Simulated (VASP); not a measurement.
The system is ScF3.

```
CELL_PARAMETERS angstrom
4.01245 0.00000 0.00000
0.00000 4.01245 0.00000
0.00000 0.00000 4.01245
ATOMIC_POSITIONS crystal
Sc 0.00000 0.00000 0.00000
F 0.00000 0.00000 0.50000
F 0.00000 0.50000 0.00000
F 0.50000 0.00000 0.00000
```

```yaml
Program: VASP 6.6.1
Task: relaxation of cell and atoms
Functional: revPBE
Dispersion: D3
Potentials_or_basis: VASP PAW PBE potentials, release 64 (Sc_sv, F)
Cutoff: 600 eV
k_mesh: 7 × 7 × 7
Occupations: fermi-dirac, width 0.05 eV
Spin: no spin polarisation
```

At the start: pressure 4.7 GPa; volume 16.15 Å³/atom.

Question: How do energy, volume and symmetry change on relaxing?

Answer: Over 3 steps the energy falls by 11.2 meV/atom and the volume is 16.96 Å³/atom (+5.0 %); space group Pm-3m (No. 221, to 0.05 Å).

The path:
| step | energy change (eV) | largest force (eV/Å) | pressure (GPa) | volume (Å³) |
| --- | --- | --- | --- | --- |
| 1 | 0.0000 | 0.0000 | 4.66 | 64.60 |
| 2 | -0.0389 | 0.0000 | -1.53 | 69.09 |
| 3 | -0.0450 | 0.0000 | 0.00 | 67.82 |

Final structure:
```
CELL_PARAMETERS angstrom
4.07811 0.00000 0.00000
0.00000 4.07811 0.00000
0.00000 0.00000 4.07811
ATOMIC_POSITIONS crystal
Sc 0.00000 0.00000 0.00000
F 0.00000 0.00000 0.50000
F 0.00000 0.50000 0.00000
F 0.50000 0.00000 0.00000
```

Caveat: the PAW data sets were made with another functional, which shifts forces and pressure a little.

The revPBE+D3 cell relaxation behind this (4 atoms in its input) took 47 s (wall time) on one MPI rank of Intel Xeon Platinum 8488C (Sapphire Rapids). Launch command: `mpirun -np 1 vasp_std > vasp.out`. The host was shared with other jobs, which can slow a run.
